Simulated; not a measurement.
BePd:

```
Pd Be
1.0
     2.81300    0.00000    0.00000
     0.00000    2.81300    0.00000
     0.00000    0.00000    2.81300
Pd Be
1 1
Cartesian
  1.4065 1.4065 1.4065
  0.0000 0.0000 0.0000
```

```yaml
Program: an electronic-structure code
Task: relaxation of cell and atoms
Functional: LDA
Potentials_or_basis: all-electron LAPW, scalar-relativistic
Basis_error_allowed: 0.001 eV/atom
k_mesh: 9 × 9 × 9
Occupations: fermi-dirac, width 0.05 eV
Spin: no spin polarisation
Hubbard_terms: Pd d U = 4 eV
```

At the start: volume 11.13 Å³/atom.

Task: Where does the relaxation end?

Result: Over 5 steps the energy falls by 13.4 meV/atom and the volume is 10.64 Å³/atom (-4.4 %); space group Pm-3m (No. 221, to 0.05 Å).

Step by step:
```csv
step,energy change (eV),largest force (eV/Å),volume (Å³)
1,0.0000,0.0000,22.26
2,-0.0255,0.0000,21.08
3,-0.0267,0.0000,21.30
4,-0.0267,0.0000,21.28
5,-0.0267,0.0000,21.28
```

Final structure:
```xyz
2
Lattice="2.7712 0.0000 0.0000 0.0000 2.7712 0.0000 0.0000 0.0000 2.7712" Properties=species:S:1:pos:R:3 pbc="T T T"
Pd    1.3856    1.3856    1.3856
Be    0.0000    0.0000    0.0000
```

Caveat: U is the effective U less J, on atomic orbitals that reach past the spheres; U without spin polarisation on a metal has little footing; the U is typed as a test and isn't derived for this compound.

The LDA+U cell relaxation behind this (2 atoms in its input) needed 19 s of wall time on one thread of Arm Neoverse V2, with a peak memory of 0.3 GiB. Command: `dft run input.yaml --threads 1 --pin off --max-ram 3072MiB --backend cpu --events-out ev --progress --plain --runs-dir out`. The host was shared with other jobs. The program was a development build.
